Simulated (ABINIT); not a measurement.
Set up this calculation in ABINIT 10.8.3 (patched build), as the native input.

* Task: equation of state
* Functional: HCTH407
* Potentials or basis: JTH PAW PBE v2.0
* Cutoff: 544 eV
* k mesh: 10 × 10 × 10
* Occupations: fermi-dirac, width 0.05 eV
* Spin: no spin polarisation
* Fine-grid cutoff: 1088.46 eV
* Exchange and correlation inside the PAW spheres: full angular mesh (pawxcdev 0, this build's default; the released program takes 1)

TaC:

```
Ta C
1.0
     0.00000    2.22300    2.22300
     2.22300    0.00000    2.22300
     2.22300    2.22300    0.00000
Ta C
1 1
Direct
  0.00000 0.00000 0.00000
  0.50000 0.50000 0.50000
```

One way to write it, as run:

run.abi

```
# Datasets: one volume each
ndtset 7
getwfk -1
scalecart1 3*0.9795861087
scalecart2 3*0.9864848297
scalecart3 3*0.9932883884
scalecart4 3*1.0000000000
scalecart5 3*1.0066227096
scalecart6 3*1.0131594038
scalecart7 3*1.0196128224

# Pseudopotentials
pp_dirpath "./"
pseudos "Ta.GGA_PBE-JTH.xml, C.GGA_PBE-JTH.xml"

# Structure
acell 3*1.0 Angstrom
rprim
     0.0000000000     2.2230000000     2.2230000000
     2.2230000000     0.0000000000     2.2230000000
     2.2230000000     2.2230000000     0.0000000000
ntypat 2
znucl 73 6
natom 2
typat 1 2
xred
     0.0000000000     0.0000000000     0.0000000000
     0.5000000000     0.5000000000     0.5000000000

# Plane-wave basis
ecut 544.227725 eV
pawecutdg 40.0

# k points
kptopt 1
ngkpt 10 10 10
nshiftk 1
shiftk 0.0 0.0 0.0

# Exchange and correlation
ixc 27

# Bands and occupations
nband 13
occopt 3
tsmear 0.05 eV

# SCF cycle
nstep 100
tolvrs 1.0e-9

# Output
iomode 3
prtwf 1
prtden 0
prteig 0
prtebands 0
```

Potentials or basis: JTH PAW PBE v2.0.

Launch:

```bash
$ abinit run.abi > log 2>&1
```

It gave:

```yaml
Equilibrium_volume: 10.83 Å³/atom
Bulk_modulus: 329 GPa
Pressure_derivative_of_the_bulk_modulus: "4.5 (rough: it moves with the points fitted)"
```

Caveat: pressures at fixed basis lie under the slope of the energies; the PAW data sets were made with another functional, which shifts forces and pressure a little.

It took 120 s on 1 thread of Arm Neoverse V1 (shared host), peak memory 0.14 GiB.
